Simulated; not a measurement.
# Relaxation: Cs2ThCl6

input.yaml:

```yaml
crystal:
  lattice:
    - [7.634413, 0.0, 0.0]
    - [-3.817206, 6.611598, 0.0]
    - [0.0, 0.0, 6.054188]
  atoms:
    - { symbol: Th, position: [0.0, 0.0, 0.0] }
    - { symbol: Cl, position: [0.178, 0.822, 0.256] }
    - { symbol: Cl, position: [0.178, 0.356, 0.256] }
    - { symbol: Cl, position: [0.644, 0.822, 0.256] }
    - { symbol: Cl, position: [0.822, 0.178, 0.744] }
    - { symbol: Cl, position: [0.356, 0.178, 0.744] }
    - { symbol: Cl, position: [0.822, 0.644, 0.744] }
    - { symbol: Cs, position: [0.3333, 0.6667, 0.75] }
    - { symbol: Cs, position: [0.6667, 0.3333, 0.25] }
  symmetry: { tolerance: 0.0003 }
kpoints:
  mp_grid: { grid: [4, 4, 4], shift: [0, 0, 0] }
magnetization:
  spin_polarized: false
scf:
  occupations: { method: fermi_dirac }
  lower_state_search: "off"
hamiltonian:
  pseudopotentials: { kind: paw }
  xc: pbe
basis:
  ecutwfc: 420
  fft_grid_basis: typed
relax:
  max_steps: 80
  cell: { p_target: 0.0 }
  f_tol: 0.03
output:
  forces: true
  stress: true
  eigenvalues: true
  bader: true
  populations: true
  elf: true
  write_potential: true
  volumetric_format: npy
  dos:
    e_range: [-12, 8]
    de: 0.05
    projected: { site_lists: { Cl: [Cl], Cs: [Cs], Th: [Th] } }
checkpoint:
  read: saved_state
```

Launch command:

```bash
dft run input.yaml --threads 2 --pin off --max-ram 2560MiB --backend cpu --events-out ev --progress --plain --runs-dir out
```

Origin of the cell: a database entry, scaled a little.

The smearing width isn't typed, so it takes its default of 0.1 eV.

The saved state is a converged single point of the same cell.

Steps («new basis» is an SCF on plane waves selected anew at the same cell):

```tsv
step	ΔF (meV/atom)	max force component (eV/Å)	P (GPa)	volume (Å³)	SCF iterations	step was
1	0.0	1.031	-1.96	305.59	5	accepted
2	-53.4	0.336	1.74	307.57	7	accepted
3	-64.7	0.056	0.23	316.59	6	accepted
4	-66.2	0.011	0.11	323.81	6	accepted
5	-66.6	0.004	0.01	328.42	6	accepted
6	-66.7	0.002	-0.01	329.22	6	accepted
7	-66.7	0.001	-0.01	329.26	8	accepted
8	-66.8	0.000	-0.01	329.26	4	new basis
```

Before:

Space group P-3m1 (No. 164); the run's cell has a = 7.634 Å, b = 7.634 Å, c = 6.054 Å, α = 90.00°, β = 90.00°, γ = 120.00°. Shortest distances: Cl–Th 2.82 Å, Cl–Cl 3.56 Å.

After:

Space group P-3m1 (No. 164); the run's cell has a = 7.787 Å, b = 7.787 Å, c = 6.269 Å, α = 90.00°, β = 90.00°, γ = 120.00°. Shortest distances: Cl–Th 2.69 Å.

```xyz
9
Lattice="7.7874 0.0000 0.0000 -3.8937 6.7441 0.0000 0.0000 0.0000 6.2694" Properties=species:S:1:pos:R:3 pbc="T T T"
Th    0.0000    0.0000    0.0000
Cl   -1.9422    5.6174    1.4761
Cl    0.0000    2.2533    1.4761
Cl    1.9422    5.6174    1.4761
Cl    5.8359    1.1267    4.7933
Cl    1.9515    1.1267    4.7933
Cl    3.8937    4.4907    4.7933
Cs    0.0000    4.4960    4.5832
Cs    3.8937    2.2480    1.6862
```

```yaml
Free_energy_lowered_by: 66.8 meV/atom
Volume_change: 7.75 %
Final_pressure: -0.01 GPa
Relaxation_steps_listed: 8
Formation_energy_elements_under_the_same_functional_gases_as_molecules_uncorrected: -2.225 eV/atom
Gap_on_the_mesh: 4.72 eV
```

Caveats: no spin-orbit coupling, though heavy elements are present; the relaxation held the start's symmetry, so the end may be a saddle point.

Time: 110 s of wall time on 2 CPU thread(s) of a shared host, from a saved density.
